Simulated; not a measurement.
Field gradients of MgBi2O6 from run to run

Cell of run 1: a computed structure from the Materials Project (it need not be an observed phase).

```
Mg Bi O
1.0
     4.85469    0.00000    0.00000
     0.00000    4.85469    0.00000
     0.00000    0.00000    9.81484
Mg Bi O
2 4 12
Direct
  0.00000 0.00000 0.00000
  0.50000 0.50000 0.50000
  0.50000 0.50000 0.83321
  0.00000 0.00000 0.33321
  0.50000 0.50000 0.16679
  0.00000 0.00000 0.66679
  0.69182 0.69182 0.66479
  0.30818 0.30818 0.66479
  0.69182 0.69182 0.33521
  0.19182 0.80818 0.16479
  0.80818 0.19182 0.16479
  0.80818 0.19182 0.83521
  0.30234 0.30234 0.00000
  0.19766 0.80234 0.50000
  0.80234 0.19766 0.50000
  0.69766 0.69766 0.00000
  0.30818 0.30818 0.33521
  0.19182 0.80818 0.83521
```

Atoms are numbered from 1 in the order listed; like atoms form one site, named after its first atom.

All runs are DFT with the program (plane waves and PAW, scalar-relativistic unless spin–orbit coupling is named, Γ-centred meshes, Fermi–Dirac smearing where given) in this cell.

Run 1: PBE, atoms as given; 420 eV, 7×7×4 k-points, smearing 0.05 eV.
Run 2: r2SCAN, atoms as given; 500 eV, 7×7×4 k-points, smearing 0.05 eV.
Run 3: PBE with spin–orbit coupling, atoms as given; 420 eV, 7×7×4 k-points, smearing 0.05 eV.

```csv
run,Mg V_zz (η),Bi V_zz (η),O7 V_zz (η),O13 V_zz (η)
1,0.69 (0.57),11.02 (0.95),11.93 (0.97),-12.18 (0.74)
2,0.65 (0.52),-11.10 (0.99),12.15 (0.95),-12.42 (0.76)
3,?,?,?,?
```

V_zz in 10²¹ V/m².

**Question.** Estimate the row of run 3.

**Answer.** Mg: 0.69 (0.58); Bi: 10.18 (0.97); O7: 12.19 (0.96); O13: -12.40 (0.74). It lies nearest to run 1, from whose tensors on these sites it differs by 0.84 at most (largest principal value of the difference, on Bi). Taken one at a time, spin–orbit coupling moves the tensors on these sites by up to 0.84 (largest principal value of the change, on Bi), the functional (r2SCAN with its higher cutoff) by 0.37 (Bi). On some sites the largest principal value moves to another axis from run to run, and the sign of V_zz can flip with it. On Bi η is near 1, so the change of sign is little more than a relabelling of axes.

Semilocal functionals make gaps too small and can close them, so the real compound need not be a metal. In runs 1, 2, 3 there is no gap above 0.1 eV, so the gradients can move by 10 % or more with the k-mesh. In run 2 the atoms aren't at the calculated equilibrium (largest force 0.25 eV/Å).

Cost: 3 timed runs behind this (inputs of 18 atoms) took 30 s to 4.9 min of wall time each, on one thread of AMD EPYC 9R14 (Zen 4). Launch command: `dft run input.yaml --threads 1 --pin off --max-ram 2560MiB --backend cpu --events-out ev --progress --plain --runs-dir out`. The hosts were shared, and the program was a development build.
